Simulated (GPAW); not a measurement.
A calculation with GPAW 26.7.0 of AlRh (ASE script, Cartesian positions):

File run.py:

```python
from ase.dft.bandgap import bandgap
from ase.io import read, write
from ase.units import GPa
from gpaw import GPAW, PW

atoms = read('AlRh.xyz')

calc = GPAW(mode=PW(500),
            xc='PBE',
            kpts={'size': (7, 7, 7), 'gamma': True},
            occupations={'name': 'fermi-dirac', 'width': 0.05},
            nbands=19,
            maxiter=120,
            txt='gpaw.txt')
atoms.calc = calc
energy = atoms.get_potential_energy()
forces = atoms.get_forces()
stress = atoms.get_stress()
calc.write('gs.gpw')
write('result.traj', atoms)
print(f'Energy: {energy:.6f} eV')
print('Forces (eV/A):')
print(forces.round(4))
print('Stress (GPa):', (stress / GPa).round(3))
print('Fermi level:', round(calc.get_fermi_level(), 4), 'eV')
print(f'Gap: {bandgap(calc)[0]:.4f} eV, direct: {bandgap(calc, direct=True)[0]:.4f} eV')
```

AlRh.xyz

```xyz
2
Lattice="2.9773224700 0.0000000000 0.0000000000 0.0000000000 2.9773224700 0.0000000000 0.0000000000 0.0000000000 2.9773224700" Properties=species:S:1:pos:R:3 pbc="T T T"
Rh     1.4886612350      1.4886612350      1.4886612350
Al     0.0000000000      0.0000000000      0.0000000000
```

Potentials or basis: GPAW PAW data sets (gpaw-data 1.2.1), pw.

The run is started by

```bash
$ OMP_NUM_THREADS=1 python run.py
```

The cell comes from a database or a generator and needn't be the stable form of this composition.

Write the same calculation in another form: ASE script, structure typed inline.

As run:

Contents of run.py:

```python
from ase import Atoms
from ase.dft.bandgap import bandgap
from ase.io import write
from ase.units import GPa
from gpaw import GPAW, PW

atoms = Atoms(['Rh', 'Al'],
              cell=[[2.97732247, 0.0, 0.0],
                    [0.0, 2.97732247, 0.0],
                    [0.0, 0.0, 2.97732247]],
              scaled_positions=[[0.5, 0.5, 0.5],
                                [0.0, 0.0, 0.0]],
              pbc=True)

calc = GPAW(mode=PW(500),
            xc='PBE',
            kpts={'size': (7, 7, 7), 'gamma': True},
            occupations={'name': 'fermi-dirac', 'width': 0.05},
            nbands=19,
            maxiter=120,
            txt='gpaw.txt')
atoms.calc = calc
energy = atoms.get_potential_energy()
forces = atoms.get_forces()
stress = atoms.get_stress()
calc.write('gs.gpw')
write('result.traj', atoms)
print(f'Energy: {energy:.6f} eV')
print('Forces (eV/A):')
print(forces.round(4))
print('Stress (GPa):', (stress / GPa).round(3))
print('Fermi level:', round(calc.get_fermi_level(), 4), 'eV')
print(f'Gap: {bandgap(calc)[0]:.4f} eV, direct: {bandgap(calc, direct=True)[0]:.4f} eV')
```

Potentials or basis: GPAW PAW data sets (gpaw-data 1.2.1), pw.

Run with:

```console
$ OMP_NUM_THREADS=1 python run.py
```

Both were run:

|  | ASE script, Cartesian positions | ASE script, structure typed inline |
| --- | --- | --- |
| Pressure | 6.5 GPa | 6.5 GPa |
| Band gap on the k mesh | none (metal or under the smearing width) | none (metal or under the smearing width) |

Keys that steer only the numerical path or the files written may differ.

Caveat: the cutoff is short for stress and forces, so pressures can be off by a GPa or more.

Of two timed runs behind this (PBE single point; inputs of 2 atoms), the shorter took 4.4 s of wall time and the longer 6 s, on one thread of Arm Neoverse V1 or Arm Neoverse V2. The hosts were shared with other jobs, which can slow a run.
